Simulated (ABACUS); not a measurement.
SnS2 (Berndtite-2T), 3 atoms in the cell. It takes space group P-3m1 (No. 164, trigonal). The conventional cell has a = 3.639 Å, b = 3.639 Å, c = 5.868 Å, α = 90.00°, β = 90.00°, γ = 120.00°. Sn (site symmetry -3m) has 6 S at 2.56 Å as nearest neighbours. S (site symmetry 3m) is surrounded by 3 Sn at 2.56 Å. 

- Program: ABACUS 3.10.1
- Task: single point
- Functional: PBEsol
- Potentials or basis: PseudoDojo NC SR 0.4.1 PBEsol standard
- Cutoff: 993 eV
- Density cutoff: 3973 eV
- Basis: plane waves
- k mesh: 8 × 8 × 5
- Occupations: fermi-dirac, width 0.05 eV
- Spin: no spin polarisation
- Radial cutoff of the potentials (pseudo_rcut): 7 bohr
- SCF threshold on the density: 1e-08
- Max SCF steps: 100
- Eigensolver: dav
- Mixing: broyden
- Mixing share: 0.7
- Symmetry key: 1
- Bands: 17

Potentials or basis: PseudoDojo NC SR 0.4.1 PBEsol standard, plane waves.

Launch:

```sh
$ OMP_NUM_THREADS=1 mpirun -np 4 abacus > log
```

Hardware: 4 MPI ranks on AMD EPYC 9R45 96-Core Processor (Zen 5) (shared host).

**Question.** How long does it take, and how much memory?

**Answer.** Wall time 21 s on 4 MPI ranks on AMD EPYC 9R45 96-Core Processor (Zen 5) (shared host), peak memory 0.44 GiB a rank. Counts: scf iterations 7, k points 40, bands 17, ranks 4.
